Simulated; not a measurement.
Runs of the program on EuZn. The structure is cubic, space group Pm-3m (No. 221). Conventional cell: a = 3.808 Å, b = 3.808 Å, c = 3.808 Å, α = 90.00°, β = 90.00°, γ = 90.00°. Eu (site symmetry m-3m) is surrounded by 8 Zn at 3.30 Å. Zn (site symmetry m-3m) has 8 Eu at 3.30 Å as nearest neighbours.

| task | level | potentials or basis | spin | U | cell | k mesh | cutoff (eV) | smearing | driver | conventional | broadening | hubbard projectors | double counting | other keys | gap on the mesh (eV) | pressure (GPa) | moment (μB) |
| --- | --- | --- | --- | --- | --- | --- | --- | --- | --- | --- | --- | --- | --- | --- | --- | --- | --- |
| optical spectrum | exchange-only PBE | JTH PAW | collinear, ferromagnetic start | - | as given | 7 × 7 × 7 | 1080 | gaussian 0.01 eV | chain | yes | 0.1 eV | - | - | - | none | - | 7.51 |
| projected density of states | PBEsol+D3(BJ) | built-in PAW | collinear, random start | - | as given | 7 × 7 × 7 | 420 | methfessel-paxton 0.025 eV | - | - | - | - | - | - | none | -6.0 | 6.90 |
| elastic constants | LDA+U | built-in PAW | collinear, ferromagnetic start | Eu f U = 8 eV | as given | 5 × 5 × 5 | 420 | fermi-dirac 0.05 eV | chain | yes | - | all-electron-atomic | fll (the default) | - | none | -3.7 | 7.19 |
| projected density of states | PBEsol+D3(BJ) | built-in PAW | collinear, random start | - | as given | 7 × 7 × 7 | 420 | methfessel-paxton 0.025 eV | chain | - | - | - | - | - | none | -6.0 | 6.90 |
| single point | PBE+U | built-in PAW | non-collinear, ferromagnetic start, SOC | Eu f U = 4 eV | volume scaled by 1.15 | 7 × 7 × 7 | 420 | cold 0.15 eV | chain | - | - | ortho-atomic (the default) | amf | scf.n_extra_bands = 16 | none | -3.7 | - |
| elastic constants | PBE+d3bj+U | built-in PAW earlier set | collinear, ferromagnetic start | Eu f U = 6 eV | as given | 5 × 5 × 5 | 660 | fermi-dirac 0.1 eV | chain | - | - | ortho-atomic (the default) | fll (the default) | accuracy = medium; hamiltonian.dispersion = d3bj | none | -1.6 | (a) |

Task: Estimate the missing entries.

Result: (a) 7.18.

Caveats: spin-orbit coupling is left out, which moves the levels of the heavy elements (some runs); without U or exact exchange the f levels are misplaced, which can close gaps and shift moments and volumes (some runs); pairwise dispersion overbinds metals, which lowers pressure and volume (some runs); the magnetic or orbital state may not be the lowest (some runs); elastic constants of metals need much finer meshes, so these are rough (some runs); the potentials were made for another functional, which shifts forces and pressure (some runs); spectra need much finer meshes, so this one isn't converged (some runs).

A k mesh can miss the band edges, and rows without SOC leave out spin-orbit coupling on Eu.

A gap of «none» marks a metal or a gap under the smearing width.

The runs don't all hold the same shells in valence.

Run times: 6 timed runs behind this (inputs of 2 atoms) took 7 s to 4.1 min of wall time each (median 19 s), on 2 threads of Arm Neoverse V1. For example: LDA+U elastic-constant run, 14 s; PBE+U elastic-constant run, 24 s; PBE+U single point with spin-orbit coupling, 2.8 min. Each time covers all that its run computed. The hosts were shared, and the program was a development build.
